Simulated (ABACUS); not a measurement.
# Cu3Pd (Pm-3m) in ABACUS: further runs

Runs on Cu3Pd. Level: PBE. Tasks: single point.

Program: ABACUS 3.10.1. These are calculated values, not measurements. Logs are shortened: lines on timing, memory, paths and dates and some standing lists are left out, and cuts for length are marked.

## 1. The crystal as given

The structure is cubic, space group Pm-3m (No. 221). Conventional cell: a = 3.690 Å, b = 3.690 Å, c = 3.690 Å, α = 90.00°, β = 90.00°, γ = 90.00°. Pd (site symmetry m-3m) has 12 Cu at 2.61 Å as nearest neighbours. Around Cu (site symmetry 4/mmm) lie 4 Pd at 2.61 Å and 8 Cu at 2.61 Å.

## 2. Single point, PBE

INPUT

```
INPUT_PARAMETERS
suffix              Cu3Pd
calculation         scf
basis_type          pw
pseudo_dir          ./
symmetry            1
dft_functional      pbe
ecutwfc             92
pseudo_rcut         7
nspin               1
nbands              46
ks_solver           dav
smearing_method     fd
smearing_sigma      0.00367493
scf_thr             1e-08
scf_nmax            100
mixing_type         broyden
mixing_beta         0.7
cal_force           1
cal_stress          1
kpar                4
```

STRU

```
ATOMIC_SPECIES
Pd 106.4200 Pd.upf
Cu 63.5460 Cu.upf

LATTICE_CONSTANT
1.8897261246

LATTICE_VECTORS
3.6900000000 0.0000000000 0.0000000000
0.0000000000 3.6900000000 0.0000000000
0.0000000000 0.0000000000 3.6900000000

ATOMIC_POSITIONS
Direct

Pd
0.0
1
0.0000000000 0.0000000000 0.0000000000 1 1 1

Cu
0.0
3
0.5000000000 0.5000000000 0.0000000000 1 1 1
0.5000000000 0.0000000000 0.5000000000 1 1 1
0.0000000000 0.5000000000 0.5000000000 1 1 1
```

KPT

```
K_POINTS
0
Gamma
5 5 5 0 0 0
```

Potentials or basis: PseudoDojo NC SR 0.4.1 PBE standard, plane waves.

Launch:

```sh
$ OMP_NUM_THREADS=1 mpirun -np 4 abacus > log
```

running log:

```text
ABACUS v3.10.1

               Atomic-orbital Based Ab-initio Computation at UStc

 ------------------------------------------------------------------------------------

 READING GENERAL INFORMATION
                           global_out_dir = OUT.Cu3Pd/
                           global_in_card = INPUT
                               pseudo_dir = ./
                              orbital_dir =
                                    DSIZE = 4
                                    GSIZE = 1

 READING UNITCELL INFORMATION
                                    ntype = 2
                  lattice constant (Bohr) = 1.88973
              lattice constant (Angstrom) = 1

 READING ATOM TYPE 1
                               atom label = Pd
                      L=0, number of zeta = 1
                      L=1, number of zeta = 1
                      L=2, number of zeta = 1
             number of atom for this type = 1

 READING ATOM TYPE 2
                               atom label = Cu
                      L=0, number of zeta = 1
                      L=1, number of zeta = 1
                      L=2, number of zeta = 1
             number of atom for this type = 3

                        TOTAL ATOM NUMBER = 4
DIRECT COORDINATES
    atom                   x                   y                   z     mag                  vx                  vy                  vz
taud_Pd1            0.0000000000        0.0000000000        0.0000000000  0.0000        0.0000000000        0.0000000000        0.0000000000
taud_Cu1            0.5000000000        0.5000000000        0.0000000000  0.0000        0.0000000000        0.0000000000        0.0000000000
taud_Cu2            0.5000000000        0.0000000000        0.5000000000  0.0000        0.0000000000        0.0000000000        0.0000000000
taud_Cu3            0.0000000000        0.5000000000        0.5000000000  0.0000        0.0000000000        0.0000000000        0.0000000000

                          Volume (Bohr^3) = 339.059
                             Volume (A^3) = 50.2433

 Lattice vectors: (Cartesian coordinate: in unit of a_0)
                +3.69                  +0                  +0
                   +0               +3.69                  +0
                   +0                  +0               +3.69
 Reciprocal vectors: (Cartesian coordinate: in unit of 2 pi/a_0)
            +0.271003                  -0                  +0
                   -0           +0.271003                  -0
                   +0                  -0           +0.271003
 The esolver type has been set to : ksdft_pw

                PAO radial cut off (Bohr) = 7

 Read in pseudopotential file is Pd.upf
                     pseudopotential type = NC
          exchange-correlation functional = PBE
                 nonlocal core correction = 1
                        valence electrons = 18
                                     lmax = 2
                           number of zeta = 3
                     number of projectors = 6
                           L of projector = 0
[... 5 lines left out ...]
                PAO radial cut off (Bohr) = 7

 Read in pseudopotential file is Cu.upf
                     pseudopotential type = NC
          exchange-correlation functional = PBE
                 nonlocal core correction = 1
                        valence electrons = 19
                                     lmax = 2
                           number of zeta = 4
                     number of projectors = 6
                           L of projector = 0
                           L of projector = 0
                           L of projector = 1
                           L of projector = 1
                           L of projector = 2
                           L of projector = 2
     initial pseudo atomic orbital number = 39

 SETUP THE ELECTRONS NUMBER
            electron number of element Pd = 18
      total electron number of element Pd = 18
            electron number of element Cu = 19
      total electron number of element Cu = 57
            AUTOSET number of electrons:  = 75
                           occupied bands = 38
                                   NBANDS = 46
                                   NLOCAL = 36

%%%%%%%%%%%%%%%%%%%%%%%%%%%%%%%%%%%%%%%%%%%%%%%%%%%%%%%%%%%%%%%%%%%%%%%%%%%%%%%%%%%%%%%%%%%%%%%%%%%%%%%%%%
 Warning: the number of valence electrons in pseudopotential > 10 for Pd: [Kr] 4d10
 Warning: the number of valence electrons in pseudopotential > 11 for Cu: [Ar] 3d10 4s1
 Pseudopotentials with additional electrons can yield (more) accurate outcomes, but may be less efficient.
 If you're confident that your chosen pseudopotential is appropriate, you can safely ignore this warning.
%%%%%%%%%%%%%%%%%%%%%%%%%%%%%%%%%%%%%%%%%%%%%%%%%%%%%%%%%%%%%%%%%%%%%%%%%%%%%%%%%%%%%%%%%%%%%%%%%%%%%%%%%%

 SETUP THE PLANE WAVE BASIS
 energy cutoff for charge/potential (unit:Ry) = 368
            fft grid for charge/potential = [ 45, 45, 45 ]
                        fft grid division = [ 1, 1, 1 ]
        big fft grid for charge/potential = [ 45, 45, 45 ]
                                     nbxx = 91125
[... 55 lines left out ...]
                       right hand lattice = 1
(for reciprocal lattice: )
                             BRAVAIS TYPE = 1
                     BRAVAIS LATTICE NAME = 01. Cubic P (simple)
                                    ibrav = 1
                       right hand lattice = 1
(for k-lattice: )
                             BRAVAIS TYPE = 1
                     BRAVAIS LATTICE NAME = 01. Cubic P (simple)
                                    ibrav = 1
                       right hand lattice = 1
                        ROTATION MATRICES = 48
                               nkstot_ibz = 10
K-POINTS REDUCTION ACCORDING TO SYMMETRY
     IBZ    DIRECT_X    DIRECT_Y    DIRECT_Z  WEIGHT  ibz2bz
       1  0.00000000  0.00000000  0.00000000  0.0080       0
       2  0.20000000  0.00000000  0.00000000  0.0480       1
       3  0.40000000  0.00000000  0.00000000  0.0480       2
       4  0.20000000  0.20000000  0.00000000  0.0960       6
       5  0.40000000  0.20000000  0.00000000  0.1920       7
       6  0.40000000  0.40000000  0.00000000  0.0960      12
       7  0.20000000  0.20000000  0.20000000  0.0640      31
       8  0.40000000  0.20000000  0.20000000  0.1920      32
       9  0.40000000  0.40000000  0.20000000  0.1920      37
      10  0.40000000  0.40000000  0.40000000  0.0640      62

                               nkstot now = 10
[... K-POINTS DIRECT COORDINATES: 10 rows ...]

           k-point number in this process = 3
       minimum distributed K point number = 2
[... stars of the k points ...]

[... K-POINTS CARTESIAN COORDINATES: 3 rows ...]

[... K-POINTS DIRECT COORDINATES: 3 rows ...]

 SETUP PLANE WAVES FOR WAVE FUNCTIONS
     energy cutoff for wavefunc (unit:Ry) = 92
              fft grid for wave functions = [ 45, 45, 45 ]
                    number of plane waves = 5575
                         number of sticks = 377

 PARALLEL PW FOR WAVE FUNCTIONS
     PROC   COLUMNS(POT)             PW
        1            377           5575
 --------------- sum -------------------
        1            377           5575

 SETUP NONLOCAL PSEUDOPOTENTIALS IN PLANE WAVE BASIS
 Pd non-local projectors:
 projector 1 L=0
 projector 2 L=0
 projector 3 L=1
 projector 4 L=1
 projector 5 L=2
 projector 6 L=2
 Cu non-local projectors:
 projector 1 L=0
 projector 2 L=0
 projector 3 L=1
 projector 4 L=1
 projector 5 L=2
 projector 6 L=2
      TOTAL NUMBER OF NONLOCAL PROJECTORS = 72

 Init Non-Local PseudoPotential table :
 Init Non-Local-Pseudopotential done.

                                     npwx = 5057

 Make real space PAO into reciprocal space.
       max mesh points in Pseudopotential = 701
     dq(describe PAO in reciprocal space) = 0.01
                                    max q = 1155

 number of pseudo atomic orbitals for Pd is 3
WARNING: norm of atomic wavefunction # 3 of atomic type Pd is 0.99972, renormalized

 number of pseudo atomic orbitals for Cu is 4
WARNING: norm of atomic wavefunction # 3 of atomic type Cu is 0.99994, renormalized
WARNING: norm of atomic wavefunction # 4 of atomic type Cu is 0.995767, renormalized

 -------------------------------------------
 SELF-CONSISTENT
 -------------------------------------------
                                 init_chg = atomic

 PW ALGORITHM --------------- ION=   1  ELEC=   1--------------------------------

 Density error is 1.18353784459
                          Error Threshold = 0.01
----------------------------------------------------------
     Energy           Rydberg                 eV
----------------------------------------------------------
 E_KohnSham     -1408.1124868807     -19158.3532465283
 E_Harris       -1438.3257576476     -19569.4258841744
 E_Fermi        1.4417475550         19.6159818255
----------------------------------------------------------
[... 87 lines left out ...]
 Density error is 1.58005402422e-09
                          Error Threshold = 4.16292666349e-10
----------------------------------------------------------
     Energy           Rydberg                 eV
----------------------------------------------------------
 E_KohnSham     -1408.6751172302     -19166.0082251489
 E_KS(sigma->0) -1408.6746473132     -19166.0018316001
 E_Harris       -1408.6756003228     -19166.0147979613
 E_band         -85.4506243980       -1162.6153894705
 E_one_elec     -697.2522005252      -9486.6028701808
 E_Hartree      395.8298079750       5385.5408267053
 E_xc           -182.3886425646      -2481.5247893633
 E_Ewald        -924.8631422815      -12583.4086052125
 E_entropy(-TS) -0.0009398340        -0.0127870976
 E_descf        0.0000000000         0.0000000000
 E_exx          0.0000000000         0.0000000000
 E_Fermi        1.3321408062         18.1247055031
----------------------------------------------------------

 charge density convergence is achieved
 final etot is -19166.008225 eV
 EFERMI = 18.124705503 eV

 STATE ENERGY(eV) AND OCCUPATIONS    NSPIN == 1
 1/3 kpoint (Cartesian) = 0.0000 0.0000 0.0000 (5041 pws)
       1       -94.2339      0.0160000
       2       -94.2236      0.0160000
       3       -94.2236      0.0160000
       4       -66.2325      0.0160000
       5       -51.6780      0.0160000
       6       -51.6780      0.0160000
[... 134 lines left out ...]
      45        28.2847        0.00000
      46        28.6907        0.00000

------------------------------------------------------------------------------------------
 TOTAL-FORCE (eV/Angstrom)
------------------------------------------------------------------------------------------
                       Pd1         0.0000000000         0.0000000000         0.0000000000
                       Cu1         0.0000000000         0.0000000000         0.0000000000
                       Cu2         0.0000000000         0.0000000000         0.0000000000
                       Cu3         0.0000000000         0.0000000000         0.0000000000
------------------------------------------------------------------------------------------

----------------------------------------------------------------
 TOTAL-STRESS (KBAR)
----------------------------------------------------------------
        38.2796303881         0.0000000000         0.0000000000
         0.0000000000        38.2796303881         0.0000000000
         0.0000000000         0.0000000000        38.2796303881
----------------------------------------------------------------
 TOTAL-PRESSURE: 38.279630 KBAR

 --------------------------------------------
 !FINAL_ETOT_IS -19166.0082251488893235 eV
 --------------------------------------------
```

Wall time 37 s (4 MPI ranks of AMD EPYC, shared host); peak memory 0.52 GiB.

What came out:

```
Free energy            : -19166.0082 eV
Pressure               : 3.8 GPa
Band gap on the k mesh : none (metal or under the smearing width)
```

Levels at points of the mesh, in eV from the Fermi level:
```csv
k point,band 35,band 36,band 37,band 38,band 39,band 40
"(0.00, 0.00, 0.00)",-0.56,-0.56,-0.56,1.86,1.86,1.86
```

Caveat: this set's palladium file may shift the pressure by some GPa.

## 3. Single point, PBE

INPUT: that of step 2 with these lines changed.

```diff
@@ -7,3 +7,3 @@
 dft_functional      pbe
-ecutwfc             92
+ecutwfc             105
 pseudo_rcut         7
```

STRU is that of step 2.

KPT is that of step 2.

Potentials or basis: PseudoDojo NC SR 0.5 PBE stringent, plane waves.

Launch:

```sh
$ OMP_NUM_THREADS=1 mpirun -np 4 abacus > log
```

Run time: 31 s. Hardware: 4 MPI ranks of AMD EPYC, shared host; peak memory 0.6 GiB.

The run converged. Its results:

```yaml
Free_energy: -19466.8756 eV
Pressure: 3.9 GPa
Band_gap_on_the_k_mesh: none (metal or under the smearing width)
```

Levels at points of the mesh, in eV from the Fermi level:
| k point | band 35 | band 36 | band 37 | band 38 | band 39 | band 40 |
| --- | --- | --- | --- | --- | --- | --- |
| (0.00, 0.00, 0.00) | -0.56 | -0.56 | -0.56 | 1.87 | 1.87 | 1.87 |

Caveat: this set's palladium file may shift the pressure by some GPa.
